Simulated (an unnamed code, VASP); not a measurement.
Two plane-wave programs on Ag2O

Contents of INCAR:

```
PREC = Accurate
ENCUT = 520
EDIFF = 1E-7
ISMEAR = -1
SIGMA = 0.05
LREAL = F
LASPH = T
NELM = 80
ALGO = Normal
ISIF = 2
LWAVE = F
LCHARG = F
GGA = PE
NBANDS = 21
```

Contents of KPOINTS:

```
Automatic mesh
0
Gamma
  10 10 6
```

Contents of POSCAR:

```
Ag2O
1.0
    3.2577816537      0.0000000000      0.0000000000
   -1.6288908268      2.8213216721      0.0000000000
    0.0000000000      0.0000000000      5.0541933044
Ag O
2 1
Direct
    0.3333333333      0.6666666667      0.7126210000
    0.6666666667      0.3333333333      0.2873790000
    0.0000000000      0.0000000000      0.0000000000
```

The input input.yaml:

```yaml
crystal:
  lattice:
    - [3.2577816537, 0.0, 0.0]
    - [-1.6288908268, 2.8213216721, 0.0]
    - [0.0, 0.0, 5.0541933044]
  atoms:
    - { symbol: Ag, position: [0.3333333333, 0.6666666667, 0.712621] }
    - { symbol: Ag, position: [0.6666666667, 0.3333333333, 0.287379] }
    - { symbol: O, position: [0.0, 0.0, 0.0] }
hamiltonian:
  xc: pbe
  pseudopotentials: { kind: paw }
kpoints:
  mp_grid: { grid: [10, 10, 6] }
scf:
  occupations: { method: fermi_dirac, width: 0.05 }
output:
  forces: true
  stress: true
  eigenvalues: true
  write_density: true
  write_potential: true
  elf: true
  volumetric_format: npy
```

Change from the starting cell: volume scaled by 1.04.

Alike in both runs: task single point; functional PBE; k mesh 10 × 10 × 6; occupations fermi-dirac, width 0.05 eV; no spin polarisation.

```csv
,VASP,unnamed code
version,VASP 6.6.1,unnamed code
potentials or method,"VASP PAW PBE potentials, release 64 (Ag, O)",unnamed-code PAW
plane-wave cutoff (eV),520,420
valence electrons in the cell,28,44
```

```tsv
	VASP	unnamed code	unnamed code less VASP
gap on the k mesh at the Fermi level (eV)	none	none	-
pressure (GPa)	-4.7	-4.6	+0.15
largest component of the traceless stress (GPa)	0.75	0.70	-0.052
rms of the force components (eV/Å)	0.041	0.035	-0.0055
```

Atom by atom the forces differ by 0.005 eV/Å (rms over components). A gap of «none» marks a metal or a gap that the smearing closes. The two sets of potentials don't hold the same shells in valence.

Caveats: the pressure holds a Pulay correction of +0.3 GPa for the finite cutoff (unnamed code).

Time and hardware:

|  | VASP | unnamed code |
| --- | --- | --- |
| wall time | not given | 2.8 s |
| run on | 1 core | 2 threads |
| processor | AMD EPYC 9R45 (Zen 5) | Arm Neoverse V1 |
| launch command | `mpirun -np 1 vasp_std > vasp.out` | `dft run input.yaml --threads 2 --pin off --max-ram 5120MiB --backend cpu --events-out ev --progress --plain --runs-dir out` |

Each run was timed once on a host shared with other jobs, which can slow it. A run may also have computed things that aren't shown. The unnamed code was a development build.
